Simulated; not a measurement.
What is wrong with this input? (TiAl$_{2}$)

The input below was meant for crystalline TiAl$_{2}$, with r2SCAN, plane waves and PAW.

```yaml
crystal:
  lattice:
    - [3.7408088409, -11.4275563753, 0.0]
    - [3.7408088409, 11.4275563753, 0.0]
    - [0.0, 0.0, 7.6184339077]
  atoms:
    - { symbol: Ti, position: [0.649, 0.351, 0.0] }
    - { symbol: Ti, position: [0.351, 0.649, 0.0] }
    - { symbol: Al, position: [0.0, 0.0, 0.0] }
    - { symbol: Al, position: [0.824, 0.176, 0.5] }
    - { symbol: Al, position: [0.176, 0.824, 0.5] }
    - { symbol: Al, position: [0.5, 0.5, 0.5] }
basis:
  ecutwfc: 500
kpoints:
  mp_grid: { grid: [4, 4, 4] }
hamiltonian:
  xc: r2scan
scf:
  occupations: { method: gaussian, width: 0.1 }
  max_iter: 80
output:
  forces: true
  stress: true
  eigenvalues: true
```

Command:

```bash
dft run input.yaml --threads 1 --pin off --max-ram 2560MiB --backend cpu --events-out ev --progress --plain --runs-dir out
```

Output, shortened (HF is the Harris–Foulkes energy, dr2 the density residual in eV):

```text
band count auto-derived: 27, from the close of a first SCF at 24 (N_el = 36.0; filled up to band 18; 24 by the electrons, moments and atoms)
Pseudopotential: Ti, paw, valence charge 12, recommended cutoff 500 eV (meta_gga)
Pseudopotential: Al, paw, valence charge 3, recommended cutoff 500 eV (meta_gga)
Crystal: 6 atoms, lattice volume = 651.350 Å³
Basis set: ecut = 500 eV, 16495 PW (Γ), exchange–correlation on 360×360×240 points (64 copies of the dense FFT grid, shifted against one another)
Bands: 24, of which v1, the nominal top of the filled ones, is band 18 counted from 1 (17 counted from 0)
Symmetry: 8 space group operations
Space group: Cmmm (ITA 65), of the structure as read, at distance tolerance 8.7e-5 Å
k-points: 21 of 64
PAW frozen core: Ti, regenerated for the run's functional (the file was generated under x = pbe(κ = 0.804, μ = 0.2195), c = pbe(β = 0.0667))
PAW frozen core: Al, regenerated for the run's functional (the file was generated under x = pbe(κ = 0.804, μ = 0.2195), c = pbe(β = 0.0667))
Initial density: superposition of atomic densities, corrected by the library's trained network
SCF iter   1: HF=-7145.003042 eV  Δρ=1.62e-2  dr2=5.90e0  dr2_τ=7.83e-2
SCF iter   2: HF=-7144.976192 eV  Δρ=1.32e-2  dr2=9.03e-1  dr2_τ=3.96e-2
SCF iter   3: HF=-7145.139797 eV  Δρ=1.25e-2  dr2=2.30e0  dr2_τ=3.64e-2  recentre
SCF iter   4: HF=-7145.125938 eV  Δρ=1.35e-2  dr2=1.31e0  dr2_τ=2.64e-2
   ...
SCF iter  22: HF=-7145.206338 eV  Δρ=3.03e-5  dr2=1.27e-5  dr2_τ=3.50e-7
SCF iter  23: HF=-7145.206338 eV  Δρ=1.60e-5  dr2=2.52e-6  dr2_τ=2.92e-8
SCF iter  24: F=-7145.206339 eV  HF=-7145.206339 eV  Δρ=2.53e-6  dr2=5.48e-8  dr2_τ=2.70e-9
SCF 1, on 24 bands, converged in 24 iterations: F = -7145.206339 eV; the run's SCF on all bands comes behind
The result of the SCF on 24 bands, without a stress, told ahead of the SCF on all bands, whose result is the run's:
SCF converged after 24 iterations
Free energy (F): -7145.206339 eV
E sigma→0 (E₀):  -7145.085214 eV
Entropy (-TS):   -0.242249 eV (-40.375 meV/atom)
Fermi energy:    -0.964551 eV
--- Forces (eV/Å), atoms counted from 1 ---
  atom   1  Ti     0.00000000     0.17016698     0.00000000
  atom   2  Ti     0.00000000    -0.17016698     0.00000000
  atom   3  Al    -0.00000000     0.00000000     0.00000000
  atom   4  Al     0.00000000     0.07395017     0.00000000
  atom   5  Al     0.00000000    -0.07395017     0.00000000
  atom   6  Al     0.00000000     0.00000000     0.00000000
```

Task: Which fault does the input hold?
A. A total moment locked at a wrong value
B. Lattice vectors in bohr read as angstrom
C. Fixed occupations on a metal
D. A smearing wider than the gap allows
E. A key that the program doesn't know

Result: B. Every length is 1.89 times too long, so the atoms are nearly free. The cure is the vectors in angstrom.

The change to the input (which also takes the mesh and iteration limit of the reference run):

```diff
 crystal:
   lattice:
-    - [3.7408088409, -11.4275563753, 0.0]
-    - [3.7408088409, 11.4275563753, 0.0]
-    - [0.0, 0.0, 7.6184339077]
+    - [1.97955, -6.0472, 0.0]
+    - [1.97955, 6.0472, 0.0]
+    - [0.0, 0.0, 4.0315]
 kpoints:
-  mp_grid: { grid: [4, 4, 4] }
+  mp_grid: { grid: [10, 10, 10] }
 scf:
-  max_iter: 80
```

The mended run converges, with a pressure of -1.82 GPa, a largest force of 0.968 eV/Å. The faulty run's energy lay 4.67 eV per atom higher.

Time of the mended run: 66 s on 1 thread of Arm Neoverse V1, with other jobs on the host, peak memory 0.9 GiB.